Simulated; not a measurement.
**SrC$_{2}$: pressure against volume**

SrC$_{2}$, I4/mmm, a = 4.123 Å, c = 6.806 Å. The structure is a COD entry; whether it is the stable form wasn't checked. The program: PBE, PAW, 420 eV, Γ-centred 10×10×10 mesh on 3 atoms, Gaussian smearing 0.02 eV; no spin polarisation. Shape and atoms are relaxed at each volume; pressure is positive in compression.

```tsv
V (Å³/atom)	P (GPa)
16.970	?
17.548	5.43
18.127	3.31
18.705	1.52
19.284	0.00
19.862	-1.29
20.441	-2.38
21.212	-3.57
```

Take V0 = 19.284 Å³/atom, fit the third-order Birch–Murnaghan form to the other rows, and predict the missing pressure.

With the Eulerian strain f = ½[(V0/V)^(2/3) − 1] and y = P/[3f(1 + 2f)^(5/2)], the form is the line y = B0 + 1.5 B0 (B0′ − 4) f. Rows (f, y): 0.03246, 47.6; 0.02106, 47.3; 0.01027, 46.9; -0.00975, 46.3; -0.01905, 45.9; -0.03078, 45.3. Means f = 0.0007017, y = 46.550; Σ(Δf)² = 0.003005, ΣΔfΔy = 0.1068; the slope is their ratio. y = 46.53 + 35.53 f GPa, so B0 = 46.5 GPa and B0′ = 4 + 2 × (35.53)/(3 × 46.53) = 4.51. At V = 16.970, f = 0.04448, y = 48.11 and P = 7.94 GPa. The run gave 7.93 GPa, so the fit is 0.01 GPa too high, a small miss on the scale of the series.

Wall times with 3 atoms in the input, where recorded: PBE cell relaxation, 13 s on 2 threads of Arm Neoverse V1; PBE fixed-volume relaxation (7 runs), 17 to 23 s each on one thread of Intel Xeon Platinum 8488C (Sapphire Rapids). This isn't a like-for-like benchmark. The hosts were shared, and the program was a development build.
